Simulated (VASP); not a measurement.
Base run

VASP input. INCAR
```
PREC = Accurate
GGA = PE
LASPH = .TRUE.
LREAL = .FALSE.
ADDGRID = .TRUE.
GGA_COMPAT = .FALSE.
ISYM = 0
ISMEAR = -1
SIGMA = 0.15
EDIFF = 1E-8
NELM = 150
NELMIN = 6
ALGO = Normal
ISIF = 2
IBRION = -1
NSW = 0
LMAXMIX = 4
ISTART = 0
ICHARG = 2
NBANDS = 73
```

KPOINTS
```
mesh
0
Gamma
2 2 2
0 0 0
```

POSCAR
```
Nb3Pb
1.0
     5.373409    0.032952   -0.036242
     0.032952    5.294816   -0.092430
    -0.036242   -0.092430    5.219390
Nb Pb
6 2
Direct
  0.450142 0.815075 0.986792
  0.730221 0.574909 0.486854
  0.961663 0.810915 0.977803
  0.702958 0.047011 0.490535
  0.203830 0.327396 0.244940
  0.196914 0.313726 0.749475
  0.206758 0.800414 0.500710
  0.697975 0.301828 0.980197
```

Potentials (PBE.64), in the order of POSCAR: Nb_sv Pb_d

The cutoff used is 293 eV.

VASP prints the stress at a fixed plane-wave basis, so it holds the Pulay stress of this cutoff.

It gives a pressure of 9.10 GPa and an rms force of 1.113 eV/Å.

Task: What changes with PREC, LASPH, GGA_COMPAT and ADDGRID left at their defaults?

Result: The pressure stays the same within 0.01 GPa, the forces move by 1.6 meV/Å (rms), and the free energy changes by +0.44 meV/atom.

The k-mesh is coarse, so these values belong to this mesh and can lie far from the converged ones. Spin–orbit coupling is left out, which matters for 6p elements such as Tl, Pb and Bi. At or near VASP's default cutoff a basis error can pull the printed pressure down, by about 1 GPa or less for soft potentials and by 10 GPa or more for hard ones such as O, N and F, so even its sign can be wrong.
